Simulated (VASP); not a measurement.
# WS2 in VASP: a series of runs, part 2 of 2

VASP 6.6.1. Earlier steps stand in the parts before.

**4. Relaxation of cell and atoms, PBE+D3(BJ)**

Input file INCAR:

```
SYSTEM = WS2
PREC     = Accurate       ! precision mode
ENCUT    = 600            ! plane-wave cutoff, eV
EDIFF    = 1E-7           ! SCF threshold, eV
ISMEAR   = 0              ! smearing method
SIGMA    = 0.03           ! smearing width, eV
LREAL    = .FALSE.        ! projectors in reciprocal space
LASPH    = .TRUE.         ! aspherical terms in the spheres
NELM     = 80             ! most SCF steps
ALGO     = Normal         ! electronic algorithm
ISIF     = 3              ! what is computed and relaxed
LWAVE    = .FALSE.        ! write WAVECAR
LCHARG   = .FALSE.        ! write CHGCAR
GGA      = PE             ! functional
IVDW     = 12             ! dispersion correction
IBRION   = 2              ! ionic algorithm
NSW      = 90             ! ionic steps
EDIFFG   = -0.005         ! ionic threshold
LATTICE_CONSTRAINTS= .TRUE. .TRUE. .FALSE.
KPAR     = 4
```

Input file KPOINTS:

```
regular mesh
0
G
  12 12 1
  0 0 0
```

Input file POSCAR:

```
WS2                                     
1.0
    3.1595117193      0.0000000000      0.0000000000
   -1.5797558596      2.7362174085      0.0000000000
    0.0000000000      0.0000000000     21.1250000000
  S               W             
     2     1
Direct
     0.3333333300000021    0.6666666699999979    0.4253894794286485
     0.3333333300000021    0.6666666699999979    0.5746105205713515
     0.6666666699999979    0.3333333300000021    0.5000000000000000
```

Potentials or basis: VASP PAW PBE potentials, release 64 (S, W_sv).

On the command line:

```
$ cat potpaw_PBE.64/S/POTCAR potpaw_PBE.64/W_sv/POTCAR > POTCAR
$ mpirun -np 4 vasp_std > vasp.out
```

OUTCAR:

```text
SYSTEM = WS2
   PREC = Accurate
   ENCUT = 600
   EDIFF = 1E-7
   ISMEAR = 0
   LREAL = .FALSE.
   LASPH = .TRUE.
   NELM = 80
   ISIF = 3
   GGA = PE
   IVDW = 12
   IBRION = 2
   NSW = 90
   EDIFFG = -0.005
 IVDW          = 12

 ion  position               nearest neighbor table
   1  0.333  0.667  0.425-   3 2.41   3 2.41   3 2.41
   2  0.333  0.667  0.575-   3 2.41   3 2.41   3 2.41
   3  0.667  0.333  0.500-   1 2.41   2 2.41   1 2.41   2 2.41   1 2.41   2 2.41

[... 571 lines left out ...]

 Edisp (eV)   -0.93060

 E8    (eV) :    -0.4184

  FORCE on cell =-STRESS in cart. coord.  units (eV):
  Direction    XX          YY          ZZ          XY          YZ          ZX
  --------------------------------------------------------------------------------------
  -------------------------------------------------------------------------------------
  Total      -0.00017    -0.00017    -0.01358    -0.00000     0.00000     0.00000
  in kB      -0.00147    -0.00147    -0.11911    -0.00000     0.00000     0.00000
  external pressure =       -0.04 kB  Pullay stress =        0.00 kB

 VOLUME and BASIS-vectors are now :
 -----------------------------------------------------------------------------
  energy-cutoff  :      600.00
  volume of cell :      182.63
      direct lattice vectors                 reciprocal lattice vectors
     3.159511719  0.000000000  0.000000000     0.316504602  0.182734018  0.000000000
    -1.579755860  2.736217408  0.000000000     0.000000000  0.365468035  0.000000000
     0.000000000  0.000000000 21.125000000     0.000000000  0.000000000  0.047337278

 POSITION                                       TOTAL-FORCE (eV/Angst)
 -----------------------------------------------------------------------------------
     -0.00000      1.82414      8.98635         0.000000      0.000000     -0.000114
     -0.00000      1.82414     12.13865        -0.000000      0.000000      0.000114
      1.57976      0.91207     10.56250         0.000000     -0.000000      0.000000
 -----------------------------------------------------------------------------------
    total drift:                               -0.000001      0.000001      0.000000

  FREE ENERGIE OF THE ION-ELECTRON SYSTEM (eV)
  ---------------------------------------------------
  free  energy   TOTEN  =       -24.5975409228 eV

  energy  without entropy=      -24.5975409228  energy(sigma->0) =      -24.59754092

 reached required accuracy - stopping structural energy minimisation
```

CONTCAR:

```text
WS2
   1.00000000000000
     3.1595117193000002    0.0000000000000000    0.0000000000000000
    -1.5797558596000001    2.7362174084999999    0.0000000000000000
     0.0000000000000000    0.0000000000000000   21.1250000000000000
  S               W
     2     1
Direct
     0.3333333300000021    0.6666666699999979    0.4253894794286452
     0.3333333300000021    0.6666666699999979    0.5746105205713548
     0.6666666699999979    0.3333333300000021    0.5000000000000000

  0.00000000E+00  0.00000000E+00  0.00000000E+00
  0.00000000E+00  0.00000000E+00  0.00000000E+00
  0.00000000E+00  0.00000000E+00  0.00000000E+00
```

Run time: 35 s. Hardware: 4 MPI ranks of Intel Xeon Platinum 8488C (Sapphire Rapids), shared host; peak memory 0.4 GiB.

Results:

* Free energy: -24.5975 eV
* Band gap on the k mesh: 1.92 eV, direct
* Dispersion energy per atom: -0.310 eV

Final structure:
```
CELL_PARAMETERS angstrom
3.15951 0.00000 0.00000
-1.57976 2.73622 0.00000
0.00000 0.00000 21.12500
ATOMIC_POSITIONS crystal
S 0.33333 0.66667 0.42539
S 0.33333 0.66667 0.57461
W 0.66667 0.33333 0.50000
```

Caveat: the relaxation stopped at its first step, so nothing moved; spin-orbit coupling is left out, which moves the levels of the heavy elements. A hybrid or GW would open this gap; PBE tends to underestimate it.

**5. Relaxation of cell and atoms, r2SCAN+rVV10**

This run uses another cell than the first one, of 61.67 Å³/atom, 1.013 times its volume.

Input file INCAR:

```
ALGO     = Normal         # electronic algorithm
BPARAM   = 11.95        
CPARAM   = 0.0093       
EDIFF    = 1E-6           # SCF threshold, eV
EDIFFG   = -0.01          # ionic threshold
ENCUT    = 600            # plane-wave cutoff, eV
IBRION   = 2              # ionic algorithm
ISIF     = 3              # what is computed and relaxed
ISMEAR   = 0              # smearing method
IVDW_NL  = 2            
KPAR     = 2            
LASPH    = T              # aspherical terms in the spheres
LATTICE_CONSTRAINTS= .TRUE. .TRUE. .FALSE.
LCHARG   = F              # write CHGCAR
LMIXTAU  = T            
LREAL    = F              # projectors in reciprocal space
LUSE_VDW = T            
LWAVE    = F              # write WAVECAR
METAGGA  = R2SCAN         # meta-GGA
NELM     = 120            # most SCF steps
NSW      = 90             # ionic steps
PREC     = Accurate       # precision mode
SIGMA    = 0.03           # smearing width, eV
```

Input file KPOINTS:

```
k-points
0
Gamma
  12 12 1
```

Input file POSCAR:

```
WS2
1.0
    3.1800000000      0.0000000000      0.0000000000
   -1.5900000000      2.7539607800      0.0000000000
    0.0000000000      0.0000000000     21.1250000000
S W
2 1
Direct
    0.3333333300      0.6666666700      0.4260355000
    0.3333333300      0.6666666700      0.5739645000
    0.6666666700      0.3333333300      0.5000000000
```

On the command line:

```
$ cat potpaw_PBE.64/S/POTCAR potpaw_PBE.64/W_sv/POTCAR > POTCAR
$ mpirun -np 2 vasp_std > vasp.out
```

Run time: 37 min. Hardware: 2 MPI ranks of Intel Xeon 6975P-C (Granite Rapids), shared host; peak memory 0.92 GiB.

Results (log left out):

```yaml
Free_energy: -69.3929 eV
Relaxed_volume: 61.43 Å³/atom
Relaxed_cell: a = 3.174 Å, b = 3.174 Å, c = 21.125 Å, α = 90.00°, β = 90.00°, γ = 120.00°
Space_group_after_relaxing_to_0.05_Å: P-6m2 (No. 187)
Energy_gained_by_relaxing: 0.2 meV/atom
Ionic_steps: 5
Largest_force_after_relaxing: 0.007 eV/Å
Band_gap_on_the_k_mesh: 1.96 eV, direct
```

Forces on the atoms (eV/Å):
```
S    0.000  0.000 -0.007
S    0.000  0.000  0.007
W    0.000  0.000  0.000
```

The path:
| step | energy change (eV) | largest force (eV/Å) | pressure (GPa) | volume (Å³) |
| --- | --- | --- | --- | --- |
| 1 | 0.0000 | 0.0342 | -0.19 | 185.00 |
| 2 | 0.0004 | 0.0952 | 0.27 | 183.48 |
| 3 | -0.0005 | 0.0215 | 0.01 | 184.34 |
| 4 | -0.0005 | 0.0201 | 0.01 | 184.35 |
| 5 | -0.0005 | 0.0069 | 0.00 | 184.28 |

Final structure:
```yaml
crystal:
  lattice:
    - [3.17379, 0.00000, 0.00000]
    - [-1.58690, 2.74859, 0.00000]
    - [0.00000, 0.00000, 21.12500]
  atoms:
    - { symbol: S, position: [0.33333, 0.66667, 0.42603] }
    - { symbol: S, position: [0.33333, 0.66667, 0.57397] }
    - { symbol: W, position: [0.66667, 0.33333, 0.50000] }
```

Levels at points of the mesh, in eV from the valence-band top:
```
           k point  band 9  band 10  band 11  band 12  band 13  band 14  band 15  band 16  band 17
(0.00, 0.00, 0.00)   -3.03    -2.25    -1.74    -1.74    -0.02     3.11     3.11     3.26     3.26
(0.50, 0.00, 0.00)   -4.64    -3.61    -2.27    -1.39    -0.98     3.06     3.51     4.42     5.03
```

Caveat: the PAW data sets were made with another functional, which shifts forces and pressure a little; spin-orbit coupling is left out, which moves the levels of the heavy elements.

**6. Relaxation of cell and atoms, r2SCAN+rVV10**

This run uses another cell than the first one, of 61.43 Å³/atom, 1.009 times its volume.

Changes to INCAR since step 5:

```diff
@@ -3,4 +3,4 @@
 CPARAM   = 0.0093       
-EDIFF    = 1E-6           # SCF threshold, eV
-EDIFFG   = -0.01          # ionic threshold
+EDIFF    = 1E-7           # SCF threshold, eV
+EDIFFG   = -0.005         # ionic threshold
 ENCUT    = 600            # plane-wave cutoff, eV
```

KPOINTS is that of step 5.

Input file POSCAR:

```
WS2                                     
1.0
    3.1737942200      0.0000000000      0.0000000000
   -1.5868971100      2.7485864169      0.0000000000
    0.0000000000      0.0000000000     21.1250000000
  S               W             
     2     1
Direct
     0.3333333300000021    0.6666666699999979    0.4260286044063088
     0.3333333300000021    0.6666666699999979    0.5739713955936911
     0.6666666699999979    0.3333333300000021    0.5000000000000000
```

Potentials or basis: VASP PAW PBE potentials, release 64 (S, W_sv).

On the command line:

```
$ cat potpaw_PBE.64/S/POTCAR potpaw_PBE.64/W_sv/POTCAR > POTCAR
$ mpirun -np 2 vasp_std > vasp.out
```

Run time: 24 min. Hardware: 2 MPI ranks of Intel Xeon 6975P-C (Granite Rapids), shared host; peak memory 0.92 GiB.

Results (log left out):

- Free energy: -69.3928 eV
- Relaxed volume: 61.42 Å³/atom
- Relaxed cell: a = 3.173 Å, b = 3.173 Å, c = 21.125 Å, α = 90.00°, β = 90.00°, γ = 120.00°
- Space group after relaxing (to 0.05 Å): P-6m2 (No. 187)
- Energy gained by relaxing: 0.0 meV/atom
- Ionic steps: 2
- Band gap on the k mesh: 1.97 eV, direct

Forces in eV/Å, atoms in the order of the input:
```
S    0.000  0.000 -0.002
S    0.000  0.000  0.002
W    0.000  0.000  0.000
```

Final structure:
```
S W
1.0
     3.17347    0.00000    0.00000
    -1.58673    2.74831    0.00000
     0.00000    0.00000   21.12500
S W
2 1
Direct
  0.33333 0.66667 0.42601
  0.33333 0.66667 0.57399
  0.66667 0.33333 0.50000
```

Levels at points of the mesh, in eV from the valence-band top:
| k point | band 11 | band 12 | band 13 | band 14 | band 15 | band 16 |
| --- | --- | --- | --- | --- | --- | --- |
| (0.00, 0.00, 0.00) | -1.74 | -1.74 | -0.02 | 3.11 | 3.11 | 3.26 |
| (0.50, 0.00, 0.00) | -2.28 | -1.39 | -0.98 | 3.06 | 3.51 | 4.42 |

Caveat: the PAW data sets were made with another functional, which shifts forces and pressure a little; spin-orbit coupling is left out, which moves the levels of the heavy elements. r2SCAN opens gaps a little over a GGA but as a rule still falls short of measured ones.
